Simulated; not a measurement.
Input and command of a calculation (plane waves; scalar-relativistic PAW potentials unless the input names others):

```yaml
crystal:
  lattice:
    - [3.2410431084, 0.0, 0.0]
    - [-1.6205215542, 2.8068256667, 0.0]
    - [0.0, 0.0, 3.1952266614]
  atoms:
    - { symbol: Mo, position: [0.0, 0.0, 0.0] }
    - { symbol: P, position: [0.3333333333, 0.6666666667, 0.5] }
basis:
  ecutwfc: 420
kpoints:
  mp_grid: { grid: [18, 18, 14] }
hamiltonian:
  xc: lda
scf:
  occupations: { method: gaussian, width: 0.1 }
  max_iter: 2
output:
  forces: true
  eigenvalues: true
  stress: true
```

```bash
dft run input.yaml --threads 1 --pin off --max-ram 2560MiB --backend cpu --events-out ev --progress --plain --runs-dir out
```

Abridged log:
```
Basis set: ecut = 420 eV, 575 PW (Γ)
Bands: 14, of which v1, the nominal top of the filled ones, is band 10 counted from 1 (9 counted from 0)
Symmetry: 12 space group operations
k-points: 296 of 4536 (time reversal used)
SCF iter   1: F=—  HF=-5570.348945 eV  |F-HF|=—  |Δ(HF+E_count)|=         —  Δρ=8.75e-3  dr2=8.56e-3  ethr=1.77e-3  ⟨swp⟩=4.0  Hψ=46498  notcnv=0
SCF iter   2: F=—  HF=-5570.348371 eV  |F-HF|=—  |Δ(HF+E_count)|=   5.74e-4  Δρ=4.92e-3  dr2=2.97e-3  ethr=4.51e-5  ⟨swp⟩=3.0  Hψ=23098  notcnv=0
```

Problem. What is wrong with this input?

Solution. The fault is too few SCF iterations (scf.max_iter: not typed → 2, the first being the value of the sound run). Setting it back cures it. The log, from which this was withheld above, says: «Error: did not converge after 2 iterations: dr2 = 2.97e-3 (threshold 1.00e-7), under the density mixer `msr1`, which `scf.mixing.algorithm: auto` chose by the deck's other keys (type `scf.mixing.algorithm: msr1` to keep it); raise `scf.max_iter`, which need not help a stalled SCF, or adjust the mixing (`scf.mixing`) or, under a smearing, its width (`scf.occupations.width` …» The run stopped without converging. A reference run from the same start on usual settings converged with pressure -9.72 GPa, largest force 0.000 eV/Å, no gap on the mesh.

The run took 8.7 s on 1 thread of Arm Neoverse V1 (shared host), peak memory 0.37 GiB.